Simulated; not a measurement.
**SnH₈N₂Cl₆ — electric field gradients**

The cell is a computed structure from the Materials Project (it need not be an observed phase), taken as it stands.

```cif
data_SnH8N2Cl6
_symmetry_space_group_name_H-M 'Fm-3m'
_symmetry_Int_Tables_number 225
_cell_length_a 9.9890
_cell_length_b 9.9890
_cell_length_c 9.9890
_cell_angle_alpha 90.000
_cell_angle_beta 90.000
_cell_angle_gamma 90.000
loop_
_atom_site_label
_atom_site_type_symbol
_atom_site_symmetry_multiplicity
_atom_site_Wyckoff_symbol
_atom_site_fract_x
_atom_site_fract_y
_atom_site_fract_z
Sn Sn 4 a 0.0000 0.0000 0.0000
H H 32 f 0.1907 0.3093 0.1907
N N 8 c 0.2500 0.2500 0.2500
Cl Cl 24 e 0.5000 0.2449 0.5000
```

One atom of each set is listed; the run and its k-mesh use a cell of 17 atoms with edges of 7.06, 7.06, 7.06 Å.

Computed with an electronic-structure code: DFT, r2SCAN, plane waves and PAW, scalar-relativistic, 500 eV cutoff, Γ-centred 5×5×5 k-points, Fermi–Dirac smearing 0.02 eV.

Conventions: |V_zz| ≥ |V_yy| ≥ |V_xx|, η = (V_xx − V_yy)/V_zz, C_Q = eQV_zz/h. ν_Q = 3|C_Q|/[2I(2I − 1)].

²H: I = 1, Q = 2.858 mb; ¹⁴N: I = 1, Q = 20.44 mb; ³⁷Cl: I = 3/2, Q = -63.93 mb. Quadrupole moments are those of Pyykkö's year-2017 table.

| site | atoms | first shell | C_Q (MHz) | η | ν_Q (MHz) |
| --- | --- | --- | --- | --- | --- |
| H | 8 | 1 N at 1.03 Å | 0.214 | 0.00 | 0.322 |
| N | 2 | 4 H at 1.03 Å | 0 | – | 0 |
| Cl | 6 | 1 Sn at 2.45 Å | -24.9 | 0.00 | 12.4 |

An axis of threefold or higher order runs through H and Cl, so V_zz lies along it and η is zero. N sits on a cubic site, where every gradient vanishes.

Sn has no stable isotope with a ground-state quadrupole moment in the table, so these sites are left out.

Without spin–orbit coupling (the program notes it for Sn) the gradients can shift by some per cent, and by up to a factor of two, as the program warns. The lattice is static: at room temperature ammonium may turn and average the couplings of its hydrogen.

Hardware: 1 thread of Arm Neoverse V1 (aarch64; 8 cores open to the job, memory cap 2.5 GiB, no GPU), a shared host with a load of 0.2 a core. Wall time 34 s, CPU time 34 s, peak memory 1.2 GiB.
